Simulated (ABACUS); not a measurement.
ZnAg:

```
Ag Zn
1.0
     3.15600    0.00000    0.00000
     0.00000    3.15600    0.00000
     0.00000    0.00000    3.15600
Ag Zn
1 1
Direct
  0.00000 0.00000 0.00000
  0.50000 0.50000 0.50000
```

* Program: ABACUS 3.10.1
* Task: single point
* Functional: PBE
* Potentials or basis: PseudoDojo NC SR 0.4.1 PBE standard
* Cutoff: 1143 eV
* Density cutoff: 4572 eV
* Basis: plane waves
* k mesh: 8 × 8 × 8
* Occupations: fermi-dirac, width 0.05 eV
* Spin: no spin polarisation

On this cell: largest force zero by symmetry; band gap on the k mesh none (metal or under the smearing width).

The same run follows on a disturbed copy (atoms moved at random, drawn with an rms of 0.05 Å):

```
CELL_PARAMETERS angstrom
3.15600 0.00000 0.00000
0.00000 3.15600 0.00000
0.00000 0.00000 3.15600
ATOMIC_POSITIONS crystal
Ag 0.99086 0.00157 0.01541
Zn 0.51026 0.50620 0.49614
```

Q: What does the disturbed cell give?

A: The energy (extrapolated to zero smearing) moves by +7.0 meV/atom; largest force 0.322 eV/Å; band gap on the k mesh none (metal or under the smearing width).

Forces in eV/Å, atoms in the order of the input:
```
Ag   0.226  0.055 -0.224
Zn  -0.226 -0.055  0.224
```

Run times: of two timed runs behind this (PBE single point; inputs of 2 atoms), the shorter took 7.1 s of wall time and the longer 37 s, on 4 MPI ranks of Intel Xeon 6975P-C (Granite Rapids). Launch command: `OMP_NUM_THREADS=1 mpirun -np 4 abacus > log`. The hosts were shared with other jobs, which can slow a run.
